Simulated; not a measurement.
# Which way does HgBr + CsI ⇌ HgI + CsBr run?

Plane-wave DFT with scalar-relativistic PAW potentials, cutoff 420 eV, Γ-centred meshes chosen by cell and gap, Gaussian smearing with energies taken to zero width. Every cell was relaxed (cell and atoms) in a run of its own, within the symmetry of its start. Functional: PBE.

Total energies hold large constants for each element; a whole number of eV per atom of each element is taken off below, which cancels in a balanced reaction.

```csv
compound,lowest structure computed,structures tried,V (Å³/atom),gap on mesh (eV),"E (eV per formula unit, common shift removed)"
HgBr,I4/mmm,4,34.86,2.44,-1.5021
CsI,Fm-3m,5,60.58,3.87,-2.8170
HgI,I4/mmm,4,40.72,1.86,-0.8940
CsBr,Fm-3m,4,50.01,4.29,-3.5624
```

Question: Work out the reaction energy at 0 K.

Answer: ΔE = E(HgI) + E(CsBr) − E(HgBr) − E(CsI) = -0.137 eV, or -13 kJ per mole of reaction (-34 meV/atom). The right side is lower: Hg takes I and Cs takes Br. Pauling's electronegativities (Cs 0.79, Hg 2.0; Br 2.96, I 2.66) would pair Cs with Br, the most ionic bond; the result follows that. All four are computed as solids; where they are solids at ordinary conditions entropy changes little. A lower structure that wasn't tried would shift the value, and mixed crystals may lie lower than either side. This functional puts CsI lowest in Fm-3m, which isn't its usual phase at room temperature. This functional puts CsBr lowest in Fm-3m, which isn't its usual phase at room temperature.

Spin-orbit coupling is left out, which matters for the bands of heavy elements. Each cell of HgBr holds molecules, and where no dispersion correction was added their binding is poorly described.

Timing: 4 timed runs behind this (PBE cell relaxation; inputs of 2 to 4 atoms) took 2.7 to 51 s of wall time each, on 1 to 2 threads of Intel Xeon 6975P-C (Granite Rapids), where recorded. Launch command of the longest: `dft run input.yaml --threads 1 --pin off --max-ram 2560MiB --backend cpu --events-out ev --progress --plain --runs-dir out`. Some hosts were shared with other jobs. The program was a development build.
